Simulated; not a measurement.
The system is KNiF3.

```xyz
5
Lattice="4.0000 0.0000 0.0000 0.0000 4.0000 0.0000 0.0000 0.0000 4.0000" Properties=species:S:1:pos:R:3 pbc="T T T"
Ni    2.0000    2.0000    2.0000
K     0.0000    0.0000    0.0000
F     2.0000    0.0000    2.0000
F     0.0000    2.0000    2.0000
F     2.0000    2.0000    0.0000
```

| Quantity | Value |
| --- | --- |
| Program | unnamed code |
| Task | single point |
| Functional | PBEsol |
| Potentials or basis | built-in PAW |
| Cutoff | 420 eV (not typed: the program's choice for these potentials) |
| k mesh | 7 × 7 × 7 |
| Occupations | fermi-dirac, width 0.05 eV |
| Spin | collinear spin, ferromagnetic start |
| Starting moments | [1.0, 0.0, 0.0, 0.0, 0.0] μB |

On this cell: pressure 0.1 GPa; largest force zero by symmetry; net moment 2.00 μB per cell; site moments Ni +1.67; K -0.00; F +0.09 μB; band gap on the k mesh 0.55 eV, indirect (least direct gap 0.84 eV).

The same run follows on a disturbed copy (atoms moved at random, drawn with an rms of 0.05 Å):

```xyz
5
Lattice="4.0000 0.0000 0.0000 0.0000 4.0000 0.0000 0.0000 0.0000 4.0000" Properties=species:S:1:pos:R:3 pbc="T T T"
Ni    2.0135    1.9797    2.0061
K    -0.0501    0.0094    0.0318
F     2.0262   -0.0467    1.9819
F     0.0008    1.9855    1.9865
F     2.0573    2.0104   -0.0049
```

What does the disturbed cell give?

The energy moves by +3.4 meV/atom; pressure 0.2 GPa; largest force 0.332 eV/Å; net moment 2.00 μB per cell; site moments Ni +1.67; K -0.00; F +0.09 μB; band gap on the k mesh 0.55 eV, indirect (least direct gap 0.84 eV).

Forces in eV/Å, atoms in the order of the input:
```
Ni  -0.136 -0.145 -0.052
K    0.137 -0.047 -0.067
F   -0.077  0.321  0.040
F    0.196 -0.047  0.032
F   -0.120 -0.082  0.047
```

Stress tensor (GPa, compression positive):
```
 0.23 -0.02 -0.05
-0.02  0.30  0.02
-0.05  0.02  0.20
```

Caveats: odd divisions of the mesh miss points on the zone boundary, where band edges often lie, so the gap on the mesh can be too wide; a cell with one magnetic atom can't hold antiferromagnetic order, which such compounds often take; the PAW data sets come from PBE, with cores solved anew for the run's functional, which leaves a small shift of forces and pressure.

A k mesh can miss the band edges.

Cost: of two timed runs behind this (PBEsol single point; inputs of 5 atoms), the shorter took 19 s of wall time and the longer 3.8 min, on 2 threads of Arm Neoverse V1. Launch command: `dft run input.yaml --threads 2 --pin off --max-ram 5632MiB --backend cpu --events-out ev --progress --plain --runs-dir out`. The hosts were shared with other jobs. The program was a development build.
